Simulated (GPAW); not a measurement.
## BaO: single point with PBEsol

The system is BaO.

```
CELL_PARAMETERS angstrom
0.00000 2.75000 2.75000
2.75000 0.00000 2.75000
2.75000 2.75000 0.00000
ATOMIC_POSITIONS crystal
Ba 0.00000 0.00000 0.00000
O 0.50000 0.50000 0.50000
```

```yaml
Program: GPAW 26.7.0
Task: single point
Functional: PBEsol
Potentials_or_basis: PAW data sets generated in the run's folder for this functional
Cutoff: 800 eV
Basis: pw
k_mesh: 8 × 8 × 8
Occupations: gaussian, width 0.02 eV
Spin: no spin polarisation
```

```
Pressure               : 0.8 GPa
Band gap on the k mesh : 1.82 eV, direct
```

Levels at points of the mesh, in eV from the valence-band top:
```tsv
k point	band 5	band 6	band 7	band 8	band 9	band 10	band 11	band 12
(0.00, 0.00, 0.00)	-10.29	-0.44	-0.44	-0.44	3.48	4.64	4.64	4.64
(0.50, 0.50, 0.00)	-10.92	-0.21	-0.21	0.00	1.82	6.03	9.01	9.29
(0.50, 0.50, 0.50)	-10.41	-2.13	-1.60	-1.60	4.90	7.22	7.22	8.05
```

Wall time 28 s on 1 thread of Arm Neoverse V1, with other jobs on the host, peak memory 0.17 GiB.

Caveat: spin-orbit coupling is left out, which moves the levels of the heavy elements. A hybrid or GW would open this gap; PBEsol tends to underestimate it.
